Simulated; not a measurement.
# AlN: input, output and frames of a trajectory

Level of theory: DFT PBE, scalar-relativistic, plane waves, PAW. Cutoff 420 eV, shifted (0.5, 0.5, 0.5 steps) 2×2×2 k-points, Fermi–Dirac smearing of 0.039 eV. The mesh is coarse. No spin polarisation.

16 atoms, starting at 1.01 times the perfect crystal's volume (space group P6_3mc, the cell as given, not relaxed at this level); Nosé–Hoover thermostat at 450 K, fixed cell; 30 steps of 8 fs. The run is short and not equilibrated. The time step is too long for these atoms, so the motion is inaccurate.

Self-consistency was reached.

Command:
```bash
dft run input.yaml --threads 4 --pin off --max-ram 5120MiB --backend cpu --events-out ev --progress --plain --runs-dir out
```

Input:
```yaml
crystal:
  lattice:
    - [1.5606688914, 2.7031578137, -4.9945383275]
    - [1.5606688914, 2.7031578137, 4.9945383275]
    - [3.1213377828, -5.4063156275, 0.0]
  atoms:
    - { symbol: Al, position: [0.1666666667, 0.1666666667, 0.3333333333] }
    - { symbol: Al, position: [0.1666666667, 0.1666666667, 0.8333333333] }
    - { symbol: Al, position: [0.6666666667, 0.6666666667, 0.3333333333] }
    - { symbol: Al, position: [0.6666666667, 0.6666666667, 0.8333333333] }
    - { symbol: Al, position: [0.0833333333, 0.5833333333, 0.6666666667] }
    - { symbol: Al, position: [0.0833333333, 0.5833333333, 0.1666666667] }
    - { symbol: Al, position: [0.5833333333, 0.0833333333, 0.6666666667] }
    - { symbol: Al, position: [0.5833333333, 0.0833333333, 0.1666666667] }
    - { symbol: "N", position: [0.9741666667, 0.3591666667, 0.3333333333] }
    - { symbol: "N", position: [0.9741666667, 0.3591666667, 0.8333333333] }
    - { symbol: "N", position: [0.4741666667, 0.8591666667, 0.3333333333] }
    - { symbol: "N", position: [0.4741666667, 0.8591666667, 0.8333333333] }
    - { symbol: "N", position: [0.8908333333, 0.7758333333, 0.6666666667] }
    - { symbol: "N", position: [0.8908333333, 0.7758333333, 0.1666666667] }
    - { symbol: "N", position: [0.3908333333, 0.2758333333, 0.6666666667] }
    - { symbol: "N", position: [0.3908333333, 0.2758333333, 0.1666666667] }
basis:
  ecutwfc: 420
kpoints:
  mp_grid: { grid: [2, 2, 2], shift: [0.5, 0.5, 0.5] }
hamiltonian:
  xc: pbe
scf:
  occupations: { method: fermi_dirac, width: 0.0388 }
  lower_state_search: "off"
  convergence: { dr2_threshold: 1.0e-07 }
output:
  forces: true
  stress: true
md:
  timestep: 8.0
  n_steps: 30
  ensemble: nvt_nose_hoover
  temperature: 450.0
  initial_velocities: maxwell_boltzmann
  seed: 75121
```

Output (its end):
```
...
SCF converged after 8 iterations
Free energy (F): -7393.112947 eV
Harris-Foulkes:  -7393.112947 eV  (|F-HF|=1.54e-8)
Internal energy: -7393.112947 eV  (E = F + TS)
E sigma→0 (E₀):  -7393.112947 eV
Fermi energy:    9.398411 eV
--- Per-component energies (eV) ---
  E_band       = 116.493256
  E_kinetic    = 1273.558169
  E_local      = -1803.380154  (includes V_loc(G=0)·N_el)
  E_nonlocal   = 443.777270
  E_hartree    = 625.738658
  E_xc         = -814.187422
  E_vxc        = -863.016428  (∫ρ·V_xc dr)
  E_paw        = -4761.111909  (= ΣΔE_a)
  E_vpaw       = -185.929301  (= ΣTr[D̂ρ^β])
  E_aug_tail   = 0.000778  (compensation charges beyond the density's cutoff)
  E_ewald      = -2357.508336
  E_smearing   = -0.000000  (= −TS)
  E_closure    = -0.000000  (closes the sum)
  Σ components = -7393.112947   (vs F -7393.112947, Δ=0.00e0)
--- Forces (eV/Å), atoms counted from 1 ---
  atom   1  Al    -0.06790243    -1.45753697    -1.21818571
  atom   2  Al    -1.94661900     0.13279726    -0.45313823
  atom   3  Al     0.65604433    -0.73068109    -1.29524798
  atom   4  Al     0.83492847    -1.17899009     1.08526882
  atom   5  Al    -0.39148649     1.65566141     0.11685314
  atom   6  Al    -0.20836618     0.78210810     1.50738656
  atom   7  Al     1.26268727    -1.37835011    -0.35682063
  atom   8  Al    -0.56119973     1.66583854    -1.13757192
  atom   9  N      0.48400661    -2.14432104     0.70348281
  atom  10  N      0.25577601    -0.65743646     0.02518615
  atom  11  N     -0.68005681    -0.84048636    -0.53658025
  atom  12  N      0.26698819     0.52117910    -0.42326658
  atom  13  N     -0.04679444     2.00815128    -0.51306054
  atom  14  N     -0.74579100     1.32532759     0.18737245
  atom  15  N      0.50221791     0.12765768     0.31882258
  atom  16  N      0.38556233     0.16907980     1.98948937
  max |Σ_I F_I| component: 9.97e-6 eV/Å
--- Stress (GPa, compression-positive) ---
       -1.702025       0.634573       0.092848
        0.634545       6.925824       0.093629
        0.092850       0.093658       5.650676
  P = ⅓ Tr σ = 3.6248 GPa (36.248 kbar)
--- MD trajectory: 30 steps, t = 0.0 → 240.0 fs ---
  final state: T = 356.6 K   F+E_penalty+E_count = -7393.11294661 eV   E_kin = 0.691493 eV
  conserved energy: peak-to-peak 2.366e-1 eV (1.479e-2 eV/atom) over 240.0 fs
```

Frames along the run (Å, eV/Å; dE is the potential energy from the first frame):

```xyz
16
Lattice="1.561 2.703 -4.995 1.561 2.703 4.995 3.121 -5.406 0.000" Properties=species:S:1:pos:R:3:forces:R:3 pbc="T T T" time_fs=0.00 dE_eV=0.0000 T_K=450
Al    1.561   -0.901    0.000   -0.016    0.009    0.179
Al    3.121   -3.604    0.000   -0.016    0.009    0.179
Al    3.121    1.802    0.000   -0.016    0.009    0.179
Al    4.682   -0.901    0.000   -0.016    0.009    0.179
Al    3.121   -1.802    2.497    0.016   -0.009    0.179
Al    1.561    0.901    2.497    0.016   -0.009    0.179
Al    3.121   -1.802   -2.497    0.016   -0.009    0.179
Al    1.561    0.901   -2.497    0.016   -0.009    0.179
N     3.121    1.802   -3.072   -0.033    0.019   -0.179
N     4.682   -0.901   -3.072   -0.033    0.019   -0.179
N     3.121    1.802    1.923   -0.033    0.019   -0.179
N     4.682   -0.901    1.923   -0.033    0.019   -0.179
N     4.682    0.901   -0.574    0.033   -0.019   -0.179
N     3.121    3.604   -0.574    0.033   -0.019   -0.179
N     3.121   -1.802   -0.574    0.033   -0.019   -0.179
N     1.561    0.901   -0.574    0.033   -0.019   -0.179
16
Lattice="1.561 2.703 -4.995 1.561 2.703 4.995 3.121 -5.406 0.000" Properties=species:S:1:pos:R:3:forces:R:3 pbc="T T T" time_fs=16.00 dE_eV=0.8336 T_K=96
Al    1.540   -0.898   -0.024   -0.898   -0.786    0.779
Al    3.138   -3.578    0.079    0.331    0.039   -1.894
Al    3.153    1.686    0.005    0.077    2.112   -0.411
Al    4.612   -0.889    0.031    1.417    0.812   -0.663
Al    3.195   -1.780    2.434   -0.603   -0.373    1.078
Al    1.531    0.923    2.531    0.155   -1.328   -0.485
Al    3.124   -1.773   -2.491   -0.207    0.243    0.014
Al    1.533    0.868   -2.486    1.058    0.525    0.321
N     3.155    1.671   -3.069   -0.737    1.800   -0.492
N     4.669   -0.914   -3.112    0.416    0.534    0.942
N     3.090    1.810    1.916    0.154   -0.746   -0.148
N     4.735   -0.845    1.934   -0.537   -0.402   -0.625
N     4.776    0.972   -0.650   -0.952   -1.056    0.822
N     3.017    3.644   -0.611    1.129   -0.931    0.752
N     3.109   -1.739   -0.626   -0.088   -0.821    0.837
N     1.589    0.876   -0.528   -0.716    0.379   -0.827
16
Lattice="1.561 2.703 -4.995 1.561 2.703 4.995 3.121 -5.406 0.000" Properties=species:S:1:pos:R:3:forces:R:3 pbc="T T T" time_fs=40.00 dE_eV=0.8191 T_K=128
Al    1.433   -0.961    0.025    1.837    1.059   -0.387
Al    3.181   -3.551   -0.020   -0.653   -0.740    0.813
Al    3.155    1.793   -0.026   -0.788   -2.198    1.141
Al    4.695   -0.829   -0.018   -0.505   -1.735    0.523
Al    3.187   -1.765    2.485   -0.393    0.274   -0.147
Al    1.524    0.798    2.523    0.364    2.666    0.213
Al    3.111   -1.735   -2.472    0.398   -0.792    0.038
Al    1.595    0.879   -2.474   -1.059   -0.280   -0.904
N     3.079    1.859   -3.101    0.490   -2.517    0.054
N     4.714   -0.846   -3.027   -0.317   -0.686   -0.601
N     3.095    1.728    1.899   -0.084    0.955    0.200
N     4.713   -0.853    1.878    0.286    0.026    0.538
N     4.711    0.884   -0.589    0.356    1.360   -0.544
N     3.108    3.482   -0.540   -0.778    2.118   -1.107
N     3.084   -1.793   -0.527    0.248    0.859   -0.692
N     1.528    0.880   -0.630    0.597   -0.369    0.863
16
Lattice="1.561 2.703 -4.995 1.561 2.703 4.995 3.121 -5.406 0.000" Properties=species:S:1:pos:R:3:forces:R:3 pbc="T T T" time_fs=64.00 dE_eV=0.6572 T_K=224
Al    1.582   -0.897    0.026   -0.569   -0.908   -0.048
Al    3.130   -3.608   -0.020    0.098    0.494    0.296
Al    3.045    1.736    0.058    1.598    1.443   -1.050
Al    4.712   -0.929   -0.017   -0.164    1.583    0.429
Al    3.106   -1.755    2.529    0.759   -1.065   -0.075
Al    1.567    0.938    2.480   -0.545   -1.211    0.192
Al    3.153   -1.799   -2.460   -0.147    0.472   -0.648
Al    1.522    0.869   -2.547    0.878    0.493    1.159
N     3.132    1.696   -3.066   -0.775    1.871   -0.516
N     4.688   -0.912   -3.116    0.089    0.626    0.351
N     3.103    1.814    1.923    0.373   -0.811   -0.122
N     4.708   -0.877    1.941   -0.666   -0.168   -0.565
N     4.687    0.997   -0.581   -0.463   -1.316    0.223
N     3.098    3.650   -0.641    0.738   -1.077    0.945
N     3.153   -1.737   -0.589   -0.237   -1.024    0.149
N     1.584    0.849   -0.561   -0.968    0.597   -0.721
16
Lattice="1.561 2.703 -4.995 1.561 2.703 4.995 3.121 -5.406 0.000" Properties=species:S:1:pos:R:3:forces:R:3 pbc="T T T" time_fs=80.00 dE_eV=0.5978 T_K=269
Al    1.674   -0.906    0.009   -1.422    0.089   -0.475
Al    3.087   -3.610    0.021   -0.145   -0.149   -0.844
Al    3.092    1.790    0.036   -0.168    0.862   -0.751
Al    4.680   -0.866    0.031    0.743   -1.822   -0.313
Al    3.108   -1.849    2.535   -0.863    1.511   -0.024
Al    1.555    0.964    2.453    0.431   -1.068    1.303
Al    3.173   -1.812   -2.510   -0.646   -0.502    0.059
Al    1.521    0.899   -2.490    0.444    0.163   -0.573
N     3.082    1.866   -3.111    0.430   -0.999    0.684
N     4.681   -0.863   -3.127   -0.187   -0.528    0.636
N     3.160    1.748    1.914   -0.297    1.201    0.137
N     4.603   -0.924    1.894    0.872    0.091    0.652
N     4.615    0.855   -0.540    0.631    0.956   -0.705
N     3.190    3.620   -0.562   -0.678    0.022   -0.390
N     3.191   -1.866   -0.632   -0.297    0.964    0.414
N     1.491    0.937   -0.599    1.154   -0.789    0.189
16
Lattice="1.561 2.703 -4.995 1.561 2.703 4.995 3.121 -5.406 0.000" Properties=species:S:1:pos:R:3:forces:R:3 pbc="T T T" time_fs=96.00 dE_eV=0.4882 T_K=336
Al    1.650   -0.910   -0.042   -0.309    0.882    0.527
Al    3.043   -3.625    0.001    1.220   -0.287    0.172
Al    3.139    1.899   -0.044   -0.712   -2.296    1.295
Al    4.706   -0.934    0.058   -0.413   -0.234   -0.659
Al    3.046   -1.829    2.536    0.216    0.223   -0.532
Al    1.572    0.913    2.534    0.312    1.102   -0.578
Al    3.137   -1.858   -2.558   -0.525    0.545    0.887
Al    1.562    0.942   -2.471   -0.132   -0.454   -0.308
N     3.094    1.883   -3.077    0.402   -1.011   -0.284
N     4.654   -0.897   -3.049    0.350   -0.396   -0.663
N     3.173    1.851    1.920   -0.649   -0.440   -0.263
N     4.620   -0.957    1.930    0.387    0.254   -0.082
N     4.631    0.843   -0.591    0.246    0.484    0.584
N     3.189    3.616   -0.542   -0.396    1.123   -0.792
N     3.173   -1.864   -0.611   -0.265    0.374    0.067
N     1.547    0.920   -0.604    0.268    0.133    0.629
16
Lattice="1.561 2.703 -4.995 1.561 2.703 4.995 3.121 -5.406 0.000" Properties=species:S:1:pos:R:3:forces:R:3 pbc="T T T" time_fs=120.00 dE_eV=0.5065 T_K=375
Al    1.569   -0.822   -0.012    0.071   -0.902    0.293
Al    3.159   -3.660    0.015   -1.122    0.645   -0.161
Al    3.149    1.822    0.012    0.718    0.945   -0.305
Al    4.655   -1.018    0.023    0.122    1.800   -0.195
Al    3.079   -1.837    2.495    0.489   -0.279    0.210
Al    1.604    0.959    2.504   -1.203   -1.055    0.019
Al    3.038   -1.823   -2.506    1.000   -0.257   -0.054
Al    1.606    0.940   -2.463   -0.538    0.002   -0.472
N     3.124    1.815   -3.128    0.266    0.316    0.751
N     4.675   -0.997   -3.098   -0.483    1.055    0.405
N     3.071    1.836    1.880    1.189    0.464    0.581
N     4.678   -0.948    1.931   -0.372    0.073   -0.020
N     4.673    0.922   -0.566    0.179   -1.096   -0.284
N     3.144    3.694   -0.611   -0.016   -1.048    0.317
N     3.075   -1.818   -0.582    0.267   -0.247   -0.237
N     1.632    0.963   -0.554   -0.569   -0.417   -0.846
16
Lattice="1.561 2.703 -4.995 1.561 2.703 4.995 3.121 -5.406 0.000" Properties=species:S:1:pos:R:3:forces:R:3 pbc="T T T" time_fs=144.00 dE_eV=0.6479 T_K=338
Al    1.499   -0.875    0.046    0.281   -0.140   -0.623
Al    3.139   -3.589    0.001    0.143   -0.726   -0.175
Al    3.230    1.813    0.035   -1.238   -0.694   -0.429
Al    4.603   -0.877   -0.027    0.938   -1.817    0.577
Al    3.228   -1.872    2.515   -1.723    1.354   -0.237
Al    1.500    0.902    2.447    1.170    0.341    1.004
Al    3.099   -1.816   -2.439   -0.389    0.131   -0.510
Al    1.567    0.936   -2.538    0.324   -0.015    0.768
N     3.144    1.834   -3.040    0.173   -0.675   -0.706
N     4.610   -0.885   -3.092    0.722   -0.792   -0.100
N     3.158    1.848    1.954   -0.807   -0.768   -0.719
N     4.661   -0.890    1.886    0.450    0.120    0.071
N     4.738    0.812   -0.612   -0.041    1.760    0.262
N     3.102    3.545   -0.582   -0.193    1.339   -0.205
N     3.058   -1.825   -0.576    0.225    0.409    0.300
N     1.591    0.911   -0.613   -0.033    0.174    0.722
16
Lattice="1.561 2.703 -4.995 1.561 2.703 4.995 3.121 -5.406 0.000" Properties=species:S:1:pos:R:3:forces:R:3 pbc="T T T" time_fs=160.00 dE_eV=0.9609 T_K=250
Al    1.477   -0.948    0.007    0.944    1.000    0.413
Al    3.100   -3.579   -0.033    2.012    0.059    1.603
Al    3.174    1.767   -0.016   -1.053    0.306    0.539
Al    4.669   -0.921   -0.012   -0.499    1.657    0.220
Al    3.170   -1.745    2.518    0.507   -1.672   -0.737
Al    1.526    0.873    2.528    0.355    0.115   -1.305
Al    3.139   -1.826   -2.439   -0.508    1.674   -0.445
Al    1.557    0.932   -2.566    0.516   -1.374    1.682
N     3.182    1.693   -3.040   -1.321    1.757   -0.691
N     4.670   -0.938   -3.079    0.123    0.844    0.184
N     3.082    1.801    1.912    0.613   -0.286    0.153
N     4.738   -0.834    1.882   -0.732   -0.747    0.137
N     4.765    0.993   -0.627   -1.429   -1.521    0.236
N     3.032    3.652   -0.601    1.312   -1.588    0.307
N     3.099   -1.745   -0.521   -0.128   -0.877   -0.792
N     1.597    0.860   -0.495   -0.713    0.652   -1.504
16
Lattice="1.561 2.703 -4.995 1.561 2.703 4.995 3.121 -5.406 0.000" Properties=species:S:1:pos:R:3:forces:R:3 pbc="T T T" time_fs=176.00 dE_eV=0.4860 T_K=456
Al    1.532   -0.944   -0.005    0.160    0.037   -0.148
Al    3.188   -3.576    0.048   -1.863    0.181   -0.425
Al    3.032    1.749   -0.025    1.156    0.554    0.501
Al    4.713   -0.847    0.015   -0.221   -0.142   -0.222
Al    3.127   -1.736    2.457    0.265   -0.196    0.672
Al    1.584    0.851    2.519   -0.667    0.138    0.210
Al    3.137   -1.717   -2.482    0.570   -1.483   -0.198
Al    1.579    0.827   -2.458   -0.977    0.596   -1.326
N     3.059    1.796   -3.138    0.596   -0.448    0.870
N     4.752   -0.866   -3.044   -0.613    0.029   -0.332
N     3.098    1.707    1.884    0.264    1.194    0.357
N     4.717   -0.880    1.910    0.079    0.243    0.196
N     4.628    0.965   -0.584    1.063   -0.451   -0.258
N     3.125    3.551   -0.575   -0.538    0.379   -0.214
N     3.132   -1.783   -0.578    0.220    0.265    0.110
N     1.500    0.889   -0.605    0.507   -0.895    0.207
16
Lattice="1.561 2.703 -4.995 1.561 2.703 4.995 3.121 -5.406 0.000" Properties=species:S:1:pos:R:3:forces:R:3 pbc="T T T" time_fs=200.00 dE_eV=0.5027 T_K=472
Al    1.620   -0.956   -0.032   -0.656   -0.180    0.601
Al    3.084   -3.563    0.045    0.674   -0.310   -0.770
Al    3.008    1.764    0.015    0.923    0.168   -0.501
Al    4.741   -0.841    0.044   -0.069   -0.274   -0.882
Al    3.099   -1.722    2.494    0.001   -0.697    0.354
Al    1.580    0.870    2.541   -0.438    0.041   -0.847
Al    3.216   -1.783   -2.545   -0.764    0.546    0.908
Al    1.488    0.820   -2.533    0.901    1.041    1.213
N     3.055    1.774   -3.092    0.417    0.058    0.075
N     4.731   -0.847   -3.083    0.005    0.121    0.269
N     3.118    1.788    1.900    0.126   -0.906    0.164
N     4.698   -0.858    1.936   -0.342   -0.353   -0.422
N     4.663    0.951   -0.588   -0.181   -0.067    0.330
N     3.142    3.579   -0.600   -0.251   -0.138    0.732
N     3.224   -1.776   -0.604   -0.499   -0.243    0.050
N     1.486    0.805   -0.521    0.151    1.192   -1.274
16
Lattice="1.561 2.703 -4.995 1.561 2.703 4.995 3.121 -5.406 0.000" Properties=species:S:1:pos:R:3:forces:R:3 pbc="T T T" time_fs=224.00 dE_eV=0.4564 T_K=539
Al    1.596   -0.945    0.020   -0.181    1.174   -0.210
Al    3.113   -3.578   -0.061    0.093   -0.590    1.206
Al    3.140    1.802    0.018   -1.048    0.111    0.624
Al    4.703   -0.920   -0.024   -0.194    0.232    0.443
Al    3.116   -1.808    2.594   -0.441    0.210   -1.639
Al    1.521    0.912    2.477    1.055   -0.327    0.382
Al    3.177   -1.811   -2.467   -1.174    0.006   -0.987
Al    1.531    0.953   -2.531   -0.190   -1.449    0.376
N     3.098    1.771   -3.058    0.480    0.668   -0.364
N     4.675   -0.876   -3.083    0.003   -0.130   -0.177
N     3.136    1.754    1.957   -0.223    0.818   -0.476
N     4.610   -0.915    1.860    0.770    0.321    0.839
N     4.638    0.917   -0.569    1.077   -0.514    0.300
N     3.158    3.607   -0.544   -0.422   -0.132   -0.722
N     3.148   -1.817   -0.607    0.003    0.376    0.230
N     1.539    0.944   -0.603    0.393   -0.774    0.174
16
Lattice="1.561 2.703 -4.995 1.561 2.703 4.995 3.121 -5.406 0.000" Properties=species:S:1:pos:R:3:forces:R:3 pbc="T T T" time_fs=240.00 dE_eV=0.9394 T_K=357
Al    1.548   -0.813    0.043   -0.068   -1.458   -1.218
Al    3.218   -3.625   -0.001   -1.947    0.133   -0.453
Al    3.152    1.839    0.070    0.656   -0.731   -1.295
Al    4.629   -0.938   -0.037    0.835   -1.179    1.085
Al    3.131   -1.889    2.528   -0.391    1.656    0.117
Al    1.563    0.917    2.446   -0.208    0.782    1.507
Al    3.029   -1.782   -2.474    1.263   -1.378   -0.357
Al    1.598    0.903   -2.480   -0.561    1.666   -1.138
N     3.097    1.921   -3.126    0.484   -2.144    0.703
N     4.636   -0.904   -3.103    0.256   -0.657    0.025
N     3.133    1.876    1.937   -0.680   -0.840   -0.537
N     4.643   -0.952    1.943    0.267    0.521   -0.423
N     4.704    0.784   -0.540   -0.047    2.008   -0.513
N     3.182    3.546   -0.620   -0.746    1.325    0.187
N     3.053   -1.825   -0.599    0.502    0.128    0.319
N     1.610    0.923   -0.668    0.386    0.169    1.989
```

Wall time of the runs with 16 atoms in the input: PBE single point, 0.54 s; PBE dynamics run, 15 s. They ran on 4 threads (processor not recorded). This isn't a like-for-like benchmark. The program was a development build.
